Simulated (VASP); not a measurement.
In2Au:

```
Au In
1.0
     0.00000    3.25100    3.25100
     3.25100    0.00000    3.25100
     3.25100    3.25100    0.00000
Au In
1 2
Direct
  0.00000 0.00000 0.00000
  0.75000 0.75000 0.75000
  0.25000 0.25000 0.25000
```

| Quantity | Value |
| --- | --- |
| Program | VASP 6.6.1 |
| Task | relaxation of cell and atoms |
| Functional | PBE |
| Potentials or basis | VASP PAW PBE potentials, release 54 (Au, In_d) |
| Cutoff | 600 eV |
| k mesh | 7 × 7 × 7 |
| Occupations | fermi-dirac, width 0.05 eV |
| Spin | no spin polarisation |

At the start: pressure 6.0 GPa; volume 22.91 Å³/atom.

Task: How do energy, volume and symmetry change on relaxing?

Result: Over 3 steps the energy falls by 39.2 meV/atom and the volume is 25.13 Å³/atom (+9.7 %); space group Fm-3m (No. 225, to 0.05 Å).

Step by step:
```
step  energy change (eV)  largest force (eV/Å)  pressure (GPa)  volume (Å³)
   1              0.0000                0.0000            6.04        68.72
   2             -0.1065                0.0000           -1.54        77.68
   3             -0.1177                0.0000            0.01        75.39
```

Final structure:
```
Au In
1.0
     0.00000    3.35298    3.35298
     3.35298    0.00000    3.35298
     3.35298    3.35298    0.00000
Au In
1 2
Direct
  0.00000 0.00000 0.00000
  0.75000 0.75000 0.75000
  0.25000 0.25000 0.25000
```

The PBE cell relaxation behind this (3 atoms in its input) took 2.5 min (wall time) on one MPI rank of Intel Xeon Platinum 8259CL (Skylake/Cascade Lake). The command was `mpirun -np 1 vasp_std > vasp.out`. The host was shared, so the time is rough.
